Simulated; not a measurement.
## H5PbCN2Br3 (Pmm2) by several functionals

All numbers come from an electronic-structure code. (Simulation; no magnetic order is allowed.)

H5PbCN2Br3 (Pmm2) from a database structure, relaxed with r2SCAN+rVV10. It is orthorhombic, Pmm2 (No. 25); a = 6.011 Å, b = 6.117 Å, c = 5.902 Å in the conventional setting, 18.09 Å³ an atom. H has 1 N at 1.01 Å and 1 Br at 2.67 Å; H has 1 C at 1.08 Å; H has 1 N at 1.01 Å and 1 Br at 2.57 Å; Pb has 6 Br at 2.95–3.06 Å; C has 1 H at 1.08 Å and 2 N at 1.30 Å; Br has 2 Pb at 3.06 Å; Br has 2 Pb at 2.95 Å; Br has 4 H at 2.57–2.67 Å and 2 Pb at 3.01 Å (further sites aren't listed).

```
CELL_PARAMETERS angstrom
6.01136 0.00000 0.00000
0.00000 6.11747 0.00000
0.00000 0.00000 5.90226
ATOMIC_POSITIONS crystal
H 0.50000 0.70699 0.25909
H 0.50000 0.29301 0.25909
H 0.50000 0.50000 0.71529
H 0.50000 0.17628 0.52774
H 0.50000 0.82372 0.52774
Pb 0.00000 0.00000 0.95055
C 0.50000 0.50000 0.53155
Br 0.00000 0.50000 0.96413
Br 0.00000 0.00000 0.45064
Br 0.50000 0.00000 0.92353
N 0.50000 0.31123 0.42959
N 0.50000 0.68877 0.42959
```

Relaxed lattice by functional, symmetry kept:
```csv
functional,k mesh,a (Å),b (Å),c (Å),volume (Å³/atom)
PBE-D3(BJ),4×4×4,6.053,6.131,5.913,18.28
r2SCAN+rVV10,4×4×4,6.011,6.117,5.902,18.09
```

Band edges at fixed r2SCAN+rVV10 geometry:
```csv
level,k mesh,gap (eV),kind,edges,least direct gap (eV)
PBE,4×4×4,1.68,direct,R,1.68
PBE+SOC,4×4×4,0.57,direct,R,0.57
r2SCAN,4×4×4,2.05,direct,R,2.05
HSE06,4×4×4,2.31,direct,R,2.31
PBE0,4×4×4,2.94,direct,R,2.94
```
PBE: smearing of 0.02 eV; the others have fixed occupations.
Wave cutoffs: 420 eV, 500 eV (r2SCAN).

With HSE06 the gap is 2.31 eV and direct, at R. Spin-orbit coupling changes the PBE gap by -1.11 eV, to 0.57 eV.

r2SCAN covers 59 % of the step from PBE to HSE06. Spin-orbit coupling moves the least or the direct gap by up to 1.11 eV, so it has to be included where a tenth of an eV counts. All these functionals give a gap of the same kind, direct.

Only the levels marked +SOC include spin-orbit coupling.

The meshes of the hybrids are coarse, so their gaps aren't converged to the digits shown.

Timing: 7 timed runs behind this (inputs of 12 atoms) needed 27 s to 1.8 min of wall time each (median 38 s), on one NVIDIA H100 GPU, with 2 threads of AMD EPYC 7R13 (Zen 3). Among them: r2SCAN single point, 27 s; PBE-D3(BJ) relaxation, 29 s; PBE band structure, 38 s; r2SCAN+rVV10 relaxation, 63 s; PBE0 single point, 79 s; HSE06 single point, 1.8 min. The times give a sense of scale, and aren't a controlled comparison. The hosts were shared with other jobs. The program was a development build.
